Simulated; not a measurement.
# Stress against strain in SiO2

```
CELL_PARAMETERS angstrom
-2.37405 2.37405 3.74400
2.37405 -2.37405 3.74400
2.37405 2.37405 -3.74400
ATOMIC_POSITIONS crystal
Si 0.00000 0.00000 0.00000
Si 0.75000 0.25000 0.50000
O 0.99838 0.62500 0.87338
O 0.37500 0.24838 0.37338
O 0.75162 0.12500 0.12662
O 0.87500 0.00162 0.62662
```

Atom numbers follow the list: Si1, Si2, O3, O4, O5, O6.

The cell is COD entry 9006285, as deposited and not checked against the literature; nothing was relaxed.

All numbers below come from DFT, PBEsol, all-electron LAPW, scalar-relativistic.

Settings: a Γ-centred 7×7×7 k mesh, Fermi–Dirac smearing of 0.03 eV, basis error target 1 meV/atom, no spin polarisation.

The strain is applied along the Cartesian axes of the cell as listed (the other components stay zero). Fractional coordinates are held (clamped ions).

σ is the change of stress from the unstrained cell, whose pressure is 1.01 GPa (positive in compression); in σ tension is positive, so slopes are stress–strain coefficients at that pressure.

Only quantities that a quadratic follows smoothly over the whole series are listed; rougher ones are left out.

```
εxx = εyy  σzz (GPa)  σxx (GPa)
  -0.0300     -10.74     -11.85
  -0.0200      -6.78      -7.60
   0.0000       0.00       0.00
   0.0100       2.88       3.38
   0.0200       5.45       6.51
   0.0300       7.74       9.40
```

**Question.** Fit the series and read off the stiffness at zero strain.

**Answer.** Least-squares fits y = p0 + p1 x + p2 x² to the rows give σzz (GPa): p1 = 307, p2 = -1700; σxx (GPa): p1 = 354, p2 = -1400. So C13 + C23 = 307 GPa and C11 + C12 = 354 GPa, for these axes.

**Question.** One run, at εxx = εyy = -0.0100, is withheld. Predict its row.

**Answer.** The fits give -3.25, -3.68; the run gave -3.21, -3.66.

Time and hardware: 7 timed runs behind this (inputs of 6 atoms) took 1.8 to 1.9 min of wall time each (median 1.8 min), on 2 threads of Arm Neoverse V1 or Intel Xeon Platinum 8375C (Ice Lake). Launch command: `dft run input.yaml --threads 2 --pin off --max-ram 8192MiB --backend cpu --events-out ev --progress --plain --runs-dir out`. The hosts were shared, so the times are rough. The program was a development build.
